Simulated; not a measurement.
Runs of the program on ZrOs. The structure is cubic, space group Pm-3m (No. 221). Conventional cell: a = 3.263 Å, b = 3.263 Å, c = 3.263 Å, α = 90.00°, β = 90.00°, γ = 90.00°. Os (site symmetry m-3m) has 8 Zr at 2.83 Å as nearest neighbours. Zr (site symmetry m-3m) has 8 Os at 2.83 Å as nearest neighbours.

```tsv
task	level	spin	cell	k mesh	smearing	gap on the mesh (eV)	pressure (GPa)
relaxation of the atoms	BLYP	SOC, no magnetisation	atoms relaxed from: atoms moved at random, drawn with an rms of 0.02 Å	6 × 6 × 6	gaussian 0.01 eV	none	13.0
relaxation of cell and atoms	LDA	off	relaxed	8 × 8 × 8	gaussian 0.1 eV	none	0.0
single point	BLYP+D3(BJ)	off	as given	8 × 8 × 8	methfessel-paxton 0.2 eV	none	(a)
single point	PBE	off	as given	8 × 8 × 8	gaussian 0.1 eV	none	3.6
```

Alike in all rows: potentials or basis built-in PAW; cutoff (eV) 420.

**Question.** Fill in the values left out.

**Answer.** (a) -2.7.

Caveats: the PAW data sets come from PBE, with cores solved anew for the run's functional, which leaves a small shift of forces and pressure (some runs); the thresholds are loose for stress (some runs); the plane-wave basis is chosen anew once the cell has moved, so the energies of steps on either side of that aren't comparable (some runs); pairwise dispersion overbinds metals, which lowers pressure and volume (some runs).

A k mesh can miss the band edges, and rows without SOC leave out spin-orbit coupling on Os, Zr.

A gap of «none» marks a metal or a gap under the smearing width.

Wall time of the runs with 2 atoms in the input: BLYP+D3(BJ) single point, 1.2 s; PBE single point, 1.4 s; LDA cell relaxation, 8.4 s; BLYP relaxation with spin-orbit coupling, 73 s. They ran on 2 threads of Intel Xeon Platinum 8259CL (Skylake/Cascade Lake). This isn't a like-for-like benchmark. The hosts were shared, so the times are rough. The program was a development build.
